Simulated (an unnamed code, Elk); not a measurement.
# Do two all-electron codes agree on Hf?

```
CELL_PARAMETERS angstrom
0.00000 2.22000 2.22000
2.22000 0.00000 2.22000
2.22000 2.22000 0.00000
ATOMIC_POSITIONS crystal
Hf 0.00000 0.00000 0.00000
```

Conventional cell: a = 4.440 Å, b = 4.440 Å, c = 4.440 Å, α = 90.00°, β = 90.00°, γ = 90.00°. Hf (atom 1) is surrounded by 12 Hf at 3.14 Å.

The cell is COD entry 1534929, as deposited and not checked against the literature; nothing was relaxed.

Spin–orbit coupling is left out, though it moves levels of the heavy atoms by tenths of an eV or more.

All numbers are computed: DFT, PBE, all-electron LAPW, scalar-relativistic (unnamed code); DFT, PBE, all-electron APW+lo, Dirac cores, scalar-relativistic bands (Elk 11.2.3 with local patches).

For LAPW: a Γ-centred 16×16×16 k mesh, Fermi–Dirac smearing of 0.03 eV, basis error target 0.25 meV/atom, no spin polarisation. Elk uses a Γ-centred 13×13×13 k mesh, Fermi–Dirac smearing of 0.0272 eV, R·Kmax = 8 on the mean sphere radius, lmax = 10.

Levels are in eV from the Fermi level of each run, named by the unnamed code's filling and matched by band index.

| quantity | unnamed code | Elk | difference |
| --- | --- | --- | --- |
| third level below zero at W (0.500, 0.250, 0.750) | -1.844 | -1.834 | +0.010 |
| highest filled level at W (0.500, 0.250, 0.750) | -0.396 | -0.382 | +0.014 |
| lowest empty level at W (0.500, 0.250, 0.750) | 2.556 | 2.572 | +0.016 |
| third level below zero at X (0.500, 0.000, 0.500) | -11.542 | -11.546 | -0.004 |
| highest filled level at X (0.500, 0.000, 0.500) | -2.212 | -2.202 | +0.010 |
| lowest empty level at X (0.500, 0.000, 0.500) | 2.641 | 2.654 | +0.013 |
| third level below zero at K (0.375, 0.375, 0.750) | -11.542 | -11.546 | -0.004 |
| highest filled level at K (0.375, 0.375, 0.750) | -1.471 | -1.461 | +0.010 |
| lowest empty level at K (0.375, 0.375, 0.750) | 0.886 | 0.899 | +0.013 |

Question: How closely do the listed levels (all under 8 eV) agree, and where least?

Answer: On average within 10 meV; the largest difference is 16 meV, for the lowest empty level at W (0.500, 0.250, 0.750). Mesh, smearing or basis can differ between the runs, so the differences give a measure of numerical error and don't rank the programs.

Wall time: unnamed code, 25 s, on one thread (processor not recorded). The unnamed code was a development build.
